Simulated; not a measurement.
# LiNbO₃: reading a single point

```xyz
10
Lattice="2.5792 1.4891 4.7361 -2.5792 1.4891 4.7361 0.0000 -2.9782 4.7361" Properties=species:S:1:pos:R:3 pbc="T T T"
Li    0.0000    0.0000    5.3849
Li    0.0000    0.0000    8.8233
Nb    0.0000    0.0000    2.0701
Nb    0.0000    0.0000   12.1381
O    -1.0239    1.5472    8.1176
O    -0.8279   -1.6603    8.1176
O     1.8518    0.1132    8.1176
O     1.0239   -1.5472    6.0906
O     0.8279    1.6603    6.0906
O    -1.8518   -0.1132    6.0906
```

Method: r2SCAN, no spin polarisation; PAW, plane waves to 500 eV, 6×6×6 Γ-centred mesh, fermi-dirac occupations (width 0.1 eV), atoms fixed.

Problem. Is the cell too large or too small?

Solution. The pressure is 8.8 GPa (compression positive), so with the atoms held at these fractions the cell would first expand; the forces are large, so a full relaxation may end otherwise. The principal stresses 8.4, 8.4, 9.7 GPa differ, so its shape would change too.

Problem. How is the charge shared?

Solution. Bader charges in e: Li +0.92, Nb +2.84, O -1.25. In the mean Nb gives up most and O takes most.

Problem. What is the formation energy?

Solution. -2.71 eV an atom against the elements' usual phases (free molecules for gases, crystals otherwise, with no correction for O₂ or N₂), so it is bound against them; other compounds may still compete. Relaxing would lower it.

Problem. What do density and ELF say about some of the short contacts?

Solution. Nb–O at 1.90 Å: least valence density 1.10 e/Å³ and ELF 0.30 there. Li–O at 1.99 Å: least valence density 0.17 e/Å³ and ELF 0.03 there, a closed-shell (ionic or weak) contact. Both are smooth PAW fields, read partly inside the augmentation spheres.

Problem. Is there a gap, and of what kind?

Solution. The gap is 4.31 eV, indirect (the least direct gap found is 4.43 eV).

Problem. Which orbitals make up the band edges?

Solution. Within 0.7 eV of the edges, the states project mainly on O p (95 %) below the gap and on Nb d (74 %) and O p (21 %) above it.

Problem. Which atom feels the largest force, and which way?

Solution. The largest is on O6 (and as large on other atoms): 1.28 eV/Å, components (-0.33, 0.45, 1.15). It makes 94° with the line to a nearest neighbour, Nb4 at 1.90 Å.

Origin: a database entry at a rescaled volume.

Cost: the run behind this (10 atoms in its input) took 2.1 min on one thread (processor not recorded). The program was a development build.
